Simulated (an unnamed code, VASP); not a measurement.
# One calculation of CuCl2, two programs

```xyz
3
Lattice="4.5506 0.0000 0.0000 0.0000 4.5506 0.0000 0.0000 0.0000 4.3463" Properties=species:S:1:pos:R:3 pbc="T T T"
Cu    0.0000    0.0000    0.0000
Cl    0.0000    2.2753    0.0000
Cl    2.2753    0.0000    0.0000
```

Change from the starting cell: volume scaled by 1.02.

Alike in both runs: task single point; functional PBE; k mesh 6 × 6 × 6; occupations fermi-dirac, width 0.05 eV; no spin polarisation.

|  | VASP | unnamed code |
| --- | --- | --- |
| version | VASP 6.6.1 | unnamed code |
| potentials or method | VASP PAW PBE potentials, release 64 (Cu, Cl) | unnamed-code PAW |
| plane-wave cutoff (eV) | 520 | 420 |
| valence electrons in the cell | 25 | 33 |

VASP gave:

| Quantity | Value |
| --- | --- |
| gap on the k mesh at the Fermi level (eV) | none |
| pressure (GPa) | -0.3 |
| largest component of the traceless stress (GPa) | 0.56 |

Problem. Which values does the unnamed code return?

Solution. gap on the k mesh at the Fermi level (eV): none; pressure (GPa): -0.4; largest component of the traceless stress (GPa): 0.62.

A gap of «none» marks a metal or a gap that the smearing closes. The two sets of potentials don't hold the same shells in valence.

Caveats: this functional lacks dispersion, which binds the layers, so the pressure and a relaxed spacing across them are unreliable; an odd number of electrons without spin polarisation forces a metal; a magnetic or distorted state may lie lower; the run has no spin polarisation; semilocal functionals often make such compounds metallic where correlation or magnetic order opens a gap, which also shifts bond lengths.

Time and hardware:

|  | VASP | unnamed code |
| --- | --- | --- |
| wall time | not given | 2.6 s |
| run on | 1 core | 2 threads |
| processor | Intel Xeon 6975P-C (Granite Rapids) | Arm Neoverse V2 |
| launch command | `mpirun -np 1 vasp_std > vasp.out` | `dft run input.yaml --threads 2 --pin off --max-ram 5120MiB --backend cpu --events-out ev --progress --plain --runs-dir out` |

Each time is that of a single run on a shared host, so it is rough. A run may also have computed things that aren't shown. The unnamed code was a development build.
